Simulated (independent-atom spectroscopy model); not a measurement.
**Li₂EuGeS₄: X-ray fluorescence**

Material: Li₂EuGeS₄, density 3.695 g/cm³ (from a cell in the Crystallography Open Database). Simulated primary fluorescence of a thick homogeneous sample (Sherman equation, xraylib cascade cross sections); no secondary enhancement or detector response. Only a fixed set of main lines is modelled (Kα, Kβ; from Sc Lℓ, Lη, Lα, Lβ1-4,6,15, Lγ1-3; from Gd Mα and Mβ, which are rough), and Siegbahn partners within 80 eV are merged at their weighted mean. Lines under 1 keV or 0.3 % are left out.

Conditions: 17.479 keV photons, incidence 30°, take-off 60° from the surface.

```
energy (keV)  assignment  relative intensity  depth (μm)
       2.307     S Kα1,2                0.64         1.6
       5.177       Eu Lℓ                0.61         6.5
       5.817       Eu Lη                0.31         8.3
       5.843    Eu Lα1,2                19.2         8.3
       6.438      Eu Lβ4                 2.5          10
       6.457      Eu Lβ1                14.2          10
       6.571      Eu Lβ3                 3.7          10
       6.844   Eu Lβ2,15                 4.3          11
       7.484      Eu Lγ1                 2.1         8.7
       7.784    Eu Lγ2,3                 1.1         7.9
       9.876    Ge Kα1,2               100.0          11
      10.980    Ge Kβ1,3                17.1          13
      11.101      Ge Kβ2                0.38          14
```

The depth is the 1/e sampling depth of each line in this geometry.

Q: How do the shares of the listed intensity compare with the atomic fractions?

A: Ge: 70.7 % of the intensity, 12.5 % of the atoms; Eu: 28.9 % of the intensity, 12.5 % of the atoms; S: 0.4 % of the intensity, 50.0 % of the atoms. Excitation, fluorescence yield and absorption in the matrix differ from line to line. No peak is listed for Li (not excited, outside the range or under the cut).
